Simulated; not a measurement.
# Na2Al2B2O7, one structure, two calculations

Cell: a refined structure from the COD, its atoms then relaxed with PBE in this cell.

Space group P-31c (No. 163); a = 4.8113, c = 15.2781 Å, γ = 120.00°.

| site | Wyckoff | site symmetry | x | y | z |
| --- | --- | --- | --- | --- | --- |
| Na1 | 2b | -3.. | 0.0000 | 0.0000 | 0.0000 |
| Na3 | 2a | 3.2 | 0.0000 | 0.0000 | 0.2500 |
| Al | 4f | 3.. | 0.3333 | 0.6667 | 0.6372 |
| B | 4f | 3.. | 0.3333 | 0.6667 | 0.1024 |
| O13 | 12i | 1 | 0.9598 | 0.6121 | 0.8976 |
| O25 | 2d | 3.2 | 0.6667 | 0.3333 | 0.2500 |

One atom of each set is listed.

First run. Method: Kohn–Sham DFT, PBE, plane waves and PAW, scalar-relativistic, 420 eV cutoff, Γ-centred 5×5×2 k-points, Fermi–Dirac smearing 0.02 eV.

```csv
site,V_zz (10²¹ V/m²),η
Na1,-1.08,0.00
Na3,-0.15,0.00
Al,-0.38,0.00
B,2.52,0.00
O13,6.57,0.70
O25,3.27,0.00
```

Second run. The same atoms and settings, except that the functional is r2SCAN and the cutoff is 500 eV.

Q: Given the first result, estimate the second.

A: 

```
site   V_zz     η  change of V_zz
 Na1  -1.11  0.00           -0.03
 Na3  -0.14  0.00           +0.01
  Al  -0.39  0.00           -0.01
   B   2.66  0.00           +0.14
 O13   6.60  0.73           +0.03
 O25   2.93  0.00           -0.34
```

The largest change of V_zz is on O25, from 3.27 to 2.93. In per cent, |V_zz| changes by +2 on Na, +6 on B, -10 to 0 on O (all sites that start above 0.5).

The database entry as given showed forces above 3 eV/Å or a pressure above 30 GPa, though relaxing it moves no atom far.
For the second run: With these PAW files V_zz is typically within 2 to 3 % of all-electron values, but misses above 10 % occur on Al.

Run times: of two timed runs behind this (inputs of 26 atoms), the shorter needed 55 s of wall time and the longer 1.7 min, on one thread of Arm Neoverse V2. Launch command: `dft run input.yaml --threads 1 --pin off --max-ram 2560MiB --backend cpu --events-out ev --progress --plain --runs-dir out`. The hosts were shared with other jobs. The program was a development build.
